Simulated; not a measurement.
# DySb (Fm-3m): equation of state

Aim: energy against volume of DySb in PBE, for its equilibrium volume and stiffness.

All numbers are computed with an electronic-structure code; they aren't measurements. Logs are shortened: lines on timing, memory, paths and dates and some standing lists are left out, and cuts for length are marked.

### Step 1. The crystal as given

Symmetry: Fm-3m, No. 225, cubic system. The conventional cell has a = 6.153 Å, b = 6.153 Å, c = 6.153 Å, α = 90.00°, β = 90.00°, γ = 90.00°. Dy (site symmetry m-3m) has 6 Sb at 3.08 Å as nearest neighbours. Sb (site symmetry m-3m) is surrounded by 6 Dy at 3.08 Å.

### Step 2. Equation of state, PBE, collinear spin, ferromagnetic start

Potentials or basis: all-electron LAPW, scalar-relativistic.

No new run: the results of the series are fitted here.

The run converged, but a check on its numbers failed (symmetry, net force, bounds or a known fault of this set-up), so they aren't taken as properties of the crystal.

The PBE equation of state behind this (2 atoms in its input) took 11 min on 2 threads of Intel Xeon Platinum 8488C (Sapphire Rapids). The host was shared, and the program was a development build.
